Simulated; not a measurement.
**Response of BiF3 to small distortions**

```
CELL_PARAMETERS angstrom
0.00000 2.89265 2.89265
2.89265 0.00000 2.89265
2.89265 2.89265 0.00000
ATOMIC_POSITIONS crystal
Bi 0.00000 0.00000 0.00000
F 0.50000 0.50000 0.50000
F 0.25000 0.25000 0.25000
F 0.75000 0.75000 0.75000
```

Atom numbers follow the list: Bi1, F2, F3, F4.

The cell comes from COD entry 7202529, which wasn't checked; take it as a given geometry.

Spin–orbit coupling is left out, though it moves levels of the heavy atoms by tenths of an eV or more.

Method: DFT, LDA, all-electron PAW with datasets made for the crystal, scalar-relativistic.

Sampling and basis: a Γ-centred 8×8×8 k mesh, Fermi–Dirac smearing of 0.01 eV, cutoff 340 eV (chosen by the program for this cell), no spin polarisation.

The unchanged cell is at -11.24 GPa.

x, y and z are the Cartesian axes of the cell as listed; fractional coordinates follow a strain, and an engineering shear is twice the off-diagonal strain component.

Vzz stands for the principal value of largest size of the field-gradient tensor, whatever its axis.

Spin–orbit coupling is left out, which moves gradients at and beside heavy atoms by some per cent and at worst by a factor of two.

**Question.** With this change (equal xy, yz and zx engineering shear strains of -2 %), what becomes of the energy and stress and forces and field gradients and gap?

**Answer.** Energy change +3 meV/atom; stress change (xx, yy, zz, yz, xz, xy) 0.21, 0.21, 0.21, 1.54, 1.54, 1.54 GPa, compression positive; change of the force on F3 (-0.071, -0.071, -0.071) eV/Å; Vzz in 10²¹ V/m²: Bi1 0 → -7.13 (η = 0.00), F2 0 → -0.66 (η = 0.00), F3 0 → 0.11 (η = 0.00); gap on the k mesh 3.87 → 3.86 eV.

With equal xy, yz and zx engineering shear strains of -1 %: energy change under 1 meV/atom; stress change (xx, yy, zz, yz, xz, xy) 0.05, 0.05, 0.05, 0.74, 0.74, 0.74 GPa, compression positive; change of the force on F3 (-0.037, -0.037, -0.037) eV/Å; Vzz in 10²¹ V/m²: Bi1 0 → -3.45 (η = 0.00), F2 0 → -0.33 (η = 0.00), F3 0 → 0.06 (η = 0.00); gap on the k mesh 3.87 → 3.87 eV.

**Question.** With this change (equal xy, yz and zx engineering shear strains of +1 %), what becomes of the energy and stress and forces and field gradients and gap?

**Answer.** Energy change under 1 meV/atom; stress change (xx, yy, zz, yz, xz, xy) 0.05, 0.05, 0.05, -0.69, -0.69, -0.69 GPa, compression positive; change of the force on F4 (-0.040, -0.040, -0.040) eV/Å; Vzz in 10²¹ V/m²: Bi1 0 → 3.21 (η = 0.00), F2 0 → 0.32 (η = 0.00), F3 0 → -0.07 (η = 0.00); gap on the k mesh 3.87 → 3.87 eV.

**Question.** With this change (equal xy, yz and zx engineering shear strains of +2 %), what becomes of the energy and stress and forces and field gradients and gap?

**Answer.** Energy change +3 meV/atom; stress change (xx, yy, zz, yz, xz, xy) 0.19, 0.19, 0.19, -1.33, -1.33, -1.33 GPa, compression positive; change of the force on F3 (0.081, 0.081, 0.081) eV/Å; Vzz in 10²¹ V/m²: Bi1 0 → 6.19 (η = 0.00), F2 0 → 0.63 (η = 0.00), F3 0 → -0.15 (η = 0.00); gap on the k mesh 3.87 → 3.86 eV.

Cost: 5 timed runs behind this (inputs of 4 atoms) took 18 to 24 s of wall time each (median 23 s), on one thread of Arm Neoverse V1. Launch command: `dft run input.yaml --threads 1 --pin off --max-ram 4096MiB --backend cpu --events-out ev --progress --plain --runs-dir out`. The hosts were shared with other jobs. The program was a development build.
